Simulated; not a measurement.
NbC (Niobocarbide):

```
Nb C
1.0
     0.00000    2.23455    2.23455
     2.23455    0.00000    2.23455
     2.23455    2.23455    0.00000
Nb C
1 1
Direct
  0.00000 0.00000 0.00000
  0.50000 0.50000 0.50000
```

| Item | Value |
| --- | --- |
| Program | unnamed code |
| Task | relaxation of cell and atoms |
| Functional | BLYP |
| Potentials or basis | all-electron LAPW, scalar-relativistic |
| Basis error allowed | 0.001 eV/atom |
| k mesh | 10 × 10 × 10 |
| Occupations | fermi-dirac, width 0.05 eV |
| Spin | no spin polarisation |

At the start: volume 11.16 Å³/atom.

Q: How do energy, volume and symmetry change on relaxing?

A: Over 5 steps the energy falls by 21.8 meV/atom and the volume is 11.68 Å³/atom (+4.7 %); space group Fm-3m (No. 225, to 0.05 Å).

Step by step:
```csv
step,energy change (eV),largest force (eV/Å),volume (Å³)
1,0.0000,0.0000,22.32
2,-0.0352,0.0000,23.85
3,-0.0435,0.0000,23.40
4,-0.0435,0.0000,23.36
5,-0.0435,0.0000,23.36
```

Final structure:
```
CELL_PARAMETERS angstrom
0.00000 2.26898 2.26898
2.26898 0.00000 2.26898
2.26898 2.26898 0.00000
ATOMIC_POSITIONS crystal
Nb 0.00000 0.00000 0.00000
C 0.50000 0.50000 0.50000
```

Time and hardware: the BLYP cell relaxation behind this (2 atoms in its input) took 27 s of wall time on one thread of Arm Neoverse V1, with a peak memory of 0.31 GiB. Command: `dft run input.yaml --threads 1 --pin off --max-ram 3072MiB --backend cpu --events-out ev --progress --plain --runs-dir out`. The host was shared, and the program was a development build.
